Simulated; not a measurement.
The system is SiO2.

```
CELL_PARAMETERS angstrom
5.06907 0.00000 0.00000
-2.53454 4.38995 0.00000
0.00000 0.00000 8.55849
ATOMIC_POSITIONS crystal
Si 0.33333 0.66667 0.43713
Si 0.33333 0.66667 0.06287
Si 0.66667 0.33333 0.56287
Si 0.66667 0.33333 0.93713
O 0.42126 0.00000 0.00000
O 0.33333 0.66667 0.25000
O 0.66667 0.33333 0.75000
O 0.00000 0.57874 0.50000
O 0.57874 0.57874 0.00000
O 0.57874 0.00000 0.50000
O 0.42126 0.42126 0.50000
O 0.00000 0.42126 0.00000
```

The cell comes from a database or a generator and needn't be the stable form of this composition.

Program: an electronic-structure code. Alike in all runs: potentials or basis all-electron LAPW, scalar-relativistic; no spin polarisation; cell as given; k mesh 6 × 6 × 3; smearing fermi-dirac 0.05 eV.

Question: Order these runs on this cell by their pressure, lowest first.
A. level PBE; cutoff (eV) 562; basis error allowed 0.001 eV/atom
B. level LDA; cutoff (eV) 518; basis error allowed 0.002 eV/atom
C. level PBEsol; cutoff (eV) 518; basis error allowed 0.002 eV/atom

Answer: B (-1.3 GPa), C (2.0 GPa), A (4.1 GPa).

Run times: 3 timed runs behind this (inputs of 12 atoms) took 30 to 34 s of wall time each, on 8 threads of AMD EPYC 9R45 (Zen 5) or Intel Xeon 6975P-C (Granite Rapids). The hosts were shared with other jobs. The program was a development build.
